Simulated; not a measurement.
CeFe2: relaxation

The input file (plane waves):

```yaml
crystal:
  lattice:
    - [0.0, 3.65218406, 3.65218406]
    - [3.65218406, 0.0, 3.65218406]
    - [3.65218406, 3.65218406, 0.0]
  atoms:
    - { symbol: Fe, position: [0.625, 0.625, 0.625], spin: -2.5 }
    - { symbol: Fe, position: [0.125, 0.625, 0.625], spin: -2.5 }
    - { symbol: Fe, position: [0.625, 0.625, 0.125], spin: -2.5 }
    - { symbol: Fe, position: [0.625, 0.125, 0.625], spin: -2.5 }
    - { symbol: Ce, position: [0.0, 0.0, 0.0], spin: 1.2 }
    - { symbol: Ce, position: [0.25, 0.25, 0.25], spin: 1.2 }
kpoints:
  mp_grid: { grid: [4, 4, 4], shift: [0, 0, 0] }
magnetization:
  spin_polarized: true
scf:
  occupations: { method: fermi_dirac }
  max_iter: 80
hamiltonian:
  pseudopotentials: { kind: paw }
  xc: r2scan
basis:
  ecutwfc: 500
output:
  forces: true
  stress: true
  eigenvalues: true
relax:
  max_steps: 1
  cell: {}
```

Launch command:

```bash
dft run input.yaml --threads 1 --pin off --max-ram 2560MiB --backend cpu --events-out ev --progress --plain --runs-dir out
```

Origin of the cell: a database entry, scaled a little.

The smearing width isn't typed, so it takes its default of 0.1 eV.

Output (shortened):

```
SCF iter   1: F=—  HF=-31124.483935 eV  Δρ=1.07e-1  dr2=2.13e1  dr2_τ=6.45e-2  dr2_m=7.48e-1  M=-7.531 μB ∫|m|=11.242 μB  defer=7
SCF iter   2: F=—  HF=-31121.061557 eV  Δρ=5.97e-2  dr2=8.60e0  dr2_τ=9.15e-2  dr2_m=1.13e-1  M=-7.098 μB ∫|m|=11.922 μB  defer=5  κ⁻¹=1.0e0(r=1)
SCF iter   3: F=—  HF=-31121.529456 eV  Δρ=3.81e-2  dr2=4.07e0  dr2_τ=5.44e-2  dr2_m=1.05e-2  M=-6.765 μB ∫|m|=12.296 μB  defer=4  κ⁻¹=8.1e-2(r=2)
SCF iter   4: F=—  HF=-31122.208031 eV  Δρ=9.26e-3  dr2=3.68e-1  dr2_τ=7.43e-3  dr2_m=5.61e-3  M=-6.284 μB ∫|m|=12.817 μB  κ⁻¹=1.8e-2(r=3)
[… 20 lines left out …]
SCF iter  25: F=—  HF=-31122.745594 eV  Δρ=1.10e-7  dr2=1.24e-11  dr2_τ=7.06e-13  dr2_m=5.04e-13  M=-5.967 μB ∫|m|=14.141 μB  κ⁻¹=9.4e-6(r=8)
SCF iter  26: F=—  HF=-31122.745594 eV  Δρ=5.77e-8  dr2=1.67e-12  dr2_τ=2.82e-13  dr2_m=7.41e-13  M=-5.967 μB ∫|m|=14.141 μB  κ⁻¹=1.7e-5(r=8)
SCF iter  27: F=—  HF=-31122.745594 eV  Δρ=4.21e-8  dr2=1.53e-12  dr2_τ=1.02e-13  dr2_m=3.01e-13  M=-5.967 μB ∫|m|=14.141 μB  κ⁻¹=9.2e-6(r=8)
SCF iter  28: F=-31122.745594 eV  HF=-31122.745594 eV  Δρ=2.11e-7  dr2=5.66e-11  dr2_τ=7.01e-14  dr2_m=9.27e-12  M=-5.967 μB ∫|m|=14.141 μB
relax step   1: F+E_penalty+E_count = -31122.745594 eV  Δ(F+E_penalty+E_count) = +0.000e0 eV  max|allowed force component| = 3.855e-18 eV/Å  Δτ_max = 0.0000 Å  P = +1.383 GPa  Ω = 97.429 Å³  (28 SCF iters, accepted)
Error: variable-cell relaxation did not converge after 1 steps: max|allowed force component| = 3.85e-18 eV/Å (threshold 1.0e-2), largest principal stress residual = 1.38e0 GPa on the free part of the cell (threshold 5.0e-2). […]
SCF 1 converged in 28 iterations: F = -31122.745594 eV  dr2 = 5.66e-11
Step failed. What follows is not a result of the run: it is the report of the last solve that finished, which converged after 28 SCF iterations.
Magnetization: -5.9668 μB (41.0166 up, 46.9834 down)
Absolute magnetization: 14.1425 μB (∫|ρ↑−ρ↓|, with the PAW one-centre terms)
Spin contamination: 2.9681 ħ² per cell (⟨S²⟩ above its minimum at these occupations)
Per-site moments (μB) at R_I (Å): [(-2.504849, 1.065275), (-2.504849, 1.065275), (-2.504849, 1.065275), (-2.504849, 1.065275), (1.215493, 1.249145), (1.215493, 1.249145)]
Free energy (F): -31122.745594 eV
[… 26 lines left out …]
  atom   4  Fe    -0.000000     0.000000    -0.000000
  atom   5  Ce    -0.000000    -0.000000    -0.000000
  atom   6  Ce     0.000000     0.000000    -0.000000
  max |Σ_I F_I| component: 4.63e-18 eV/Å
--- Stress (GPa, compression-positive) ---
        1.383225       0.000000       0.000000
        0.000000       1.383225       0.000000
       -0.000000       0.000000       1.383225
  P = ⅓ Tr σ = 1.3832 GPa (13.832 kbar)
End of that report.
this run last wrote the structure of step 1 to <dir>
```

What is wrong with this input?

It holds too few relaxation steps: `relax.max_steps` typed as 1. No converged result was reached.

Time: 55 s on 1 thread of Intel(R) Xeon(R) Platinum 8259CL CPU @ 2.50GHz (Skylake/Cascade Lake), with other jobs on the host, peak memory 0.82 GiB, from the program's own first density.
